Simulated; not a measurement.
**Ga$_{2}$AsP: random displacements**

The calculation used DFT PBEsol, scalar-relativistic, plane waves, PAW. Cutoff 420 eV, Γ-centred 12×12×12 k-points, Gaussian smearing of 0.05 eV. No spin polarisation. Energies are free energies at this smearing, counted from the undisturbed cell; pressure is positive in compression.

The starting cell (as given, not relaxed at this level, and it needn't be the usual structure):

```yaml
crystal:
  lattice:
    - [1.96511, 1.13456, 6.41726]
    - [-1.96511, 1.13456, 6.41726]
    - [0.00000, -2.26911, 6.41726]
  atoms:
    - { symbol: Ga, position: [0.99756, 0.99756, 0.99756] }
    - { symbol: Ga, position: [0.50249, 0.50249, 0.50249] }
    - { symbol: P, position: [0.62502, 0.62502, 0.62502] }
    - { symbol: As, position: [0.12493, 0.12493, 0.12493] }
```

The atoms are displaced (Å, in the unstrained cell):

```
atom ux uy uz
 Ga1   0.122  -0.118   0.182
 Ga2   0.062   0.160   0.142
  P3  -0.051  -0.180  -0.284
 As4  -0.133   0.138  -0.040
```

The cell is not strained.

Question: What are the energy change, the stress and the forces?

Answer: ΔE = 456.8 meV/atom; stress (xx, yy, zz, yz, xz, xy; compression positive) (-1.89, -2.52, 21.61, -3.74, -3.51, 1.88) GPa.
```
atom Fx (eV/Å) Fy Fz
 Ga1      -0.59  -0.46  -3.25
 Ga2      -1.04   0.53  -6.16
  P3       0.38  -0.47   7.91
 As4       1.25   0.40   1.51
```

Cost: 1 run of about 4.4 core-minutes, on Arm Neoverse V1 (shared hosts).